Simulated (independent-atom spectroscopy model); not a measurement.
Simulated microprobe data: single-scattering Monte Carlo (8000 tracks, Dirac elastic cross sections, Joy-Luo stopping), k-ratios against notional pure-element standards, absorption on the way out, no fluorescence or Coster-Kronig feeding. H to Be give no line.

Question: At 10 keV and take-off angle 40° a compound of density 6.858 g/cm³ gives the k-ratios Hf Mα 0.175, Te Lα 0.776. It holds only these elements. What is its simplest formula?

Answer: The composition follows by iterating the matrix correction: HfTe₅, with mass fractions Hf 21.9 %, Te 78.1 %. The matrix corrections, mass fraction over k-ratio, are Hf 1.25, Te 1.01; the escaping fractions of the generated X-rays are Hf 0.71, Te 0.94.

Run: 0.32 s of CPU time on 1 thread of Intel(R) Xeon(R) Processor @ 2.60GHz (shared host), peak memory 0.87 GiB. The time includes the standards where they had not yet been cached.
